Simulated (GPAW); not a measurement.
# GaP (P6_3mc) in GPAW: single point with PBE

Aim: the single point of GaP with PBE.

Everything below comes from runs of GPAW 26.7.0. Logs are shortened: lines on timing, memory, paths and dates and some standing lists are left out, and cuts for length are marked. The log counts tension as positive stress, the text compression.

**1. The crystal as given**

Symmetry: P6_3mc, No. 186, hexagonal system. The conventional cell has a = 3.842 Å, b = 3.842 Å, c = 6.333 Å, α = 90.00°, β = 90.00°, γ = 120.00°. Ga (site symmetry 3m) has 4 P at 2.36 to 2.37 Å as nearest neighbours. P (site symmetry 3m) has 4 Ga at 2.36 to 2.37 Å as nearest neighbours.

Measurements of this composition are mostly on another form, of space group No. 216.

**2. Single point, PBE**

Input file run.py:

```python
from ase import Atoms
from ase.dft.bandgap import bandgap
from ase.io import write
from ase.units import GPa
from gpaw import GPAW, PW

atoms = Atoms(['Ga', 'Ga', 'P', 'P'],
              cell=[[3.8417188846, 0.0, 0.0],
                    [-1.9208594423, 3.3270261483, 0.0],
                    [0.0, 0.0, 6.33293273]],
              scaled_positions=[[0.3333333333, 0.6666666667, 0.00005449],
                                [0.6666666667, 0.3333333333, 0.50005449],
                                [0.3333333333, 0.6666666667, 0.37394551],
                                [0.6666666667, 0.3333333333, 0.87394551]],
              pbc=True)

calc = GPAW(mode=PW(450),
            xc='PBE',
            kpts={'size': (7, 7, 4), 'gamma': True},
            occupations={'name': 'fermi-dirac', 'width': 0.05},
            nbands=18,
            maxiter=120,
            txt='gpaw.txt')
atoms.calc = calc
energy = atoms.get_potential_energy()
forces = atoms.get_forces()
stress = atoms.get_stress()
calc.write('gs.gpw')
write('result.traj', atoms)
print(f'Energy: {energy:.6f} eV')
print('Forces (eV/A):')
print(forces.round(4))
print('Stress (GPa):', (stress / GPa).round(3))
print('Fermi level:', round(calc.get_fermi_level(), 4), 'eV')
print(f'Gap: {bandgap(calc)[0]:.4f} eV, direct: {bandgap(calc, direct=True)[0]:.4f} eV')
```

Potentials or basis: GPAW PAW data sets (gpaw-data 1.2.1), pw.

Started as:

```
$ OMP_NUM_THREADS=1 python run.py
```

gpaw.txt:

```text
__  _  _
 | _ |_)|_||  |
 |__||  | ||/\| - 26.7.0

Input parameters:
  mode=PW(ecut=450.00000000000006),
  kpts=MonkhorstPack(size=(7, 7, 4), gamma=True),
  maxiter=120,
  nbands=18,
  occupations=Occupations(name='fermi-dirac', width=0.05),
  xc=XC(name='PBE')

Diagonalizing LCAO Hamiltonian
Converting LCAO to pw mode

            P

            Ga
        P

        Ga

Atoms  # Å, Bohr magnetons
|   | symbol |         x |        y |        z |    initial magnetic moments |
|---|--------|-----------|----------|----------|-----------------------------|
| 0 |     Ga | -0.000000 | 2.218017 | 0.000345 | ( 0.0000,  0.0000,  0.0000) |
| 1 |     Ga |  1.920859 | 1.109009 | 3.166811 | ( 0.0000,  0.0000,  0.0000) |
| 2 |      P | -0.000000 | 2.218017 | 2.368172 | ( 0.0000,  0.0000,  0.0000) |
| 3 |      P |  1.920859 | 1.109009 | 5.534638 | ( 0.0000,  0.0000,  0.0000) |

Unit cell  # Å
| periodic |         x |        y |        z |  lengths |     angles |
|----------|-----------|----------|----------|----------|------------|
|      yes |  3.841719 | 0.000000 | 0.000000 | 3.841719 |  90.000000 |
|      yes | -1.920859 | 3.327026 | 0.000000 | 3.841719 |  90.000000 |
|      yes |  0.000000 | 0.000000 | 6.332933 | 6.332933 | 120.000000 |

Number of symmetries: 6
Symmetry operations  # r_c * U_cc + t_c -> r_c
|   | kind |            matrix            |
|---|------|------------------------------|
| 0 |  σ   |  1, 1, 0,  0,-1, 0,  0, 0, 1 |
| 1 |  E   |  1, 0, 0,  0, 1, 0,  0, 0, 1 |
| 2 |  C3  |  0, 1, 0, -1,-1, 0,  0, 0, 1 |
| 3 |  σ   |  0,-1, 0, -1, 0, 0,  0, 0, 1 |
| 4 |  σ   | -1, 0, 0,  1, 1, 0,  0, 0, 1 |
| 5 |  C3  | -1,-1, 0,  1, 0, 0,  0, 0, 1 |

BZ-sampling:
  Number of BZ points: 196
  Number of IBZ points: 28

  Monkhorst-Pack size: [7, 7, 4]
  Monkhorst-Pack shift: [0.0, 0.0, 0.125]

K-points  # in reciprocal-cell coordinates
|     |                                coordinates |     weight |
|-----|--------------------------------------------|------------|
|   0 | (  0.00000000,   0.00000000,   0.00000000) | 0.00510204 |
|   1 | (  0.00000000,   0.00000000,   0.25000000) | 0.01020408 |
|   2 | (  0.00000000,   0.00000000,   0.50000000) | 0.00510204 |
|   3 | (  0.14285714,   0.00000000,  -0.25000000) | 0.03061224 |
|   4 | (  0.14285714,   0.00000000,   0.00000000) | 0.03061224 |
|   5 | (  0.14285714,   0.00000000,   0.25000000) | 0.03061224 |
|   6 | (  0.14285714,   0.00000000,   0.50000000) | 0.03061224 |
|   7 | (  0.28571429,  -0.14285714,   0.00000000) | 0.03061224 |
|   8 | (  0.28571429,  -0.14285714,   0.25000000) | 0.06122449 |
|   9 | (  0.28571429,  -0.14285714,   0.50000000) | 0.03061224 |
| ... |                                            |            |
|  27 | (  0.42857143,   0.42857143,   0.50000000) | 0.03061224 |

Plane wave coefficients: 1786
Cutoff: 450.00000000000006 eV

Spin-components: 1 (collinear spins)
Bands:           18
Projectors:      20
Spin-degeneracy: 2
Datatype:        complex128

Parallelization:
  kpt:    1
  domain: 1
  band:   1

Density:
  Valence electrons: 16.0
  Components: 1
  Grid points: [20 20 32]
  Charge: 0.0  # |e|

Potential:
  Grid points: [20 20 32]

species:
  Ga:
    name:    Gallium
    Z:       31.0
    valence: 3
    core:    28
    charge:  0.0  # [|e|]
    compensation charges:
      type: gauss
      rc: 0.37  # [Å]
      lmax: 2
    cutoffs:
      filter: 2.06  # [Å]
      core: 4.17  # [Å]
    projectors
    | kind |    occ | energy [eV] | rcut [Å] |
    |------|--------|-------------|----------|
    |   4s |  2.000 |      -8.945 |    1.164 |
    |   4p |  1.000 |      -2.580 |    1.164 |
    |    s |        |      18.266 |    1.164 |
    |    p |        |      24.631 |    1.164 |
    |    d |        |       0.000 |    1.164 |

    Using partial waves for Ga as LCAO basis

  P:
    name:    Phosphorus
    Z:       15.0
    valence: 5
    core:    10
    charge:  0.0  # [|e|]
    compensation charges:
      type: gauss
      rc: 0.30  # [Å]
      lmax: 2
    cutoffs:
      filter: 1.69  # [Å]
      core: 1.81  # [Å]
    projectors
    | kind |    occ | energy [eV] | rcut [Å] |
    |------|--------|-------------|----------|
    |   3s |  2.000 |     -13.968 |    0.953 |
    |   3p |  3.000 |      -5.506 |    0.953 |
    |    s |        |      13.244 |    0.953 |
    |    p |        |      21.705 |    0.953 |
    |    d |        |       0.000 |    0.953 |

    Using partial waves for P as LCAO basis

Reference energy: -124375.170375  # eV

eigensolver:
  PPCG
  Converge bands: occupied
  niter=2

density mixing:
  MSR1-Mixer
  Pratt-step length: 0.05
  Maximum mixing coefficient: 0.75
  Old densities: 10
  SVD Regularization: 0.005
  Good broyden scale: 1.0
  Trust region scale: 1.0
  Backstep threshold: 4.0
  History deletion threshold: 6.0
  Fourier metric: weight=20.0, sigma=0.015

occupation numbers:
  Fermi-Dirac:
    width: 0.0500  # eV

poisson solver:
  ecut: 3600.0000000000005  # eV

xc functional:
  name: PBE with 2 nearest neighbor stencil

convergence criteria:
- Maximum [total energy] change in last 3 cyles: 0.0005 eV / valence electron
- Maximum integral of absolute [dens]ity change: 0.0001 electrons / valence electron
- Maximum integral of absolute [eigenst]ate change: 4e-08 eV^2 / valence electron
maximum number of iterations: 120

SCF iterations
|iter     | |      energy | eigst |  dens |
|---------|-|-------------|-------|-------|
|iter:   1| |  -18.402930 | -0.28 |       |
|iter:   2| |  -18.335624 | -2.25 | -0.83 |
|iter:   3| |  -18.033338 | -1.80 | -0.87 |
|iter:   4| |  -18.035178 | -3.25 | -1.50 |
|iter:   5| |  -18.035811c| -4.28 | -2.04 |
|iter:   6| |  -18.035903c| -5.52 | -2.76 |
|iter:   7| |  -18.035904c| -6.83 | -3.74 |
|iter:   8| |  -18.035904c| -7.64c| -4.00c|

Converged in 8 steps
Energy contributions relative to reference atoms: (reference = -124375.170375)

Energy contributions:
  Kinetic:          49.005428
  Coulomb:         -42.939581
  Zero:              0.026946
  External:          0.000000
  Xc:              -24.128697
  Entropy:          -0.000000
  Spinorbit:         0.000000
  ----------------------------
  Free energy:     -18.035904
  Extrapolated:    -18.035904

dipole moment: (-0.000015, -0.000053, -12.662499)  # |e|*Ang

Fermi level: 5.776
Eigenvalues  # (at kpt = [0.000, 0.000, 0.000])
| band index |      eig [eV] | occ [0-2] |
|------------|---------------|-----------|
|          0 |        -7.519 |     2.000 |
|          1 |        -5.609 |     2.000 |
|          2 |        -1.659 |     2.000 |
|          3 |         3.820 |     2.000 |
|          4 |         3.820 |     2.000 |
|          5 |         4.874 |     2.000 |
[... 8 lines left out ...]
|         14 |        10.612 |     0.000 |
|         15 |        12.964 |     0.000 |
|        ... |               |           |
|         17 |        13.514 |     0.000 |

Gap: 1.414 eV
Transition (v -> c):
  (s=0, k=0, n=7, [0.00, 0.00, 0.00]) -> (s=0, k=0, n=8, [0.00, 0.00, 0.00])
No difference between direct/indirect transitions

Forces  # eV/Ang
|        x |       y |        z |
|----------|---------|----------|
|  0.00000 | 0.00000 |  0.01333 |  # Ga   0
| -0.00000 | 0.00000 |  0.01275 |  # Ga   1
|  0.00000 | 0.00000 | -0.01374 |  # P    2
| -0.00000 | 0.00000 | -0.01239 |  # P    3

Stress tensor  # eV/Ang^3
|         x |         y |         z |
|-----------|-----------|-----------|
| -0.028698 | -0.000000 |  0.000000 |
| -0.000000 | -0.028698 |  0.000000 |
|  0.000000 |  0.000000 | -0.027874 |

# Writing to gs.gpw (mode='')
```

Wall time 10 s (1 thread of Arm Neoverse V2, shared host); peak memory 0.16 GiB.

Results:

- Free energy: -18.0359 eV
- Pressure: 4.6 GPa
- Largest force: 0.014 eV/Å
- Band gap on the k mesh: 1.41 eV, direct

Forces on the atoms (eV/Å):
```
Ga   0.000  0.000  0.013
Ga   0.000  0.000  0.013
P    0.000  0.000 -0.014
P    0.000  0.000 -0.012
```

Levels at points of the mesh, in eV from the valence-band top:
```csv
k point,band 6,band 7,band 8,band 9,band 10,band 11
"(0.00, 0.00, 0.00)",-0.18,0.00,0.00,1.41,1.91,3.69
"(0.00, 0.00, 0.50)",-0.70,-0.70,-0.70,2.19,2.19,4.45
```

Caveat: the cutoff is short for stress and forces, so pressures can be off by a GPa or more; an odd mesh through Γ misses points on the zone boundary, where band edges often lie. PBE gaps usually lie below the measured ones, often by a third to a half.
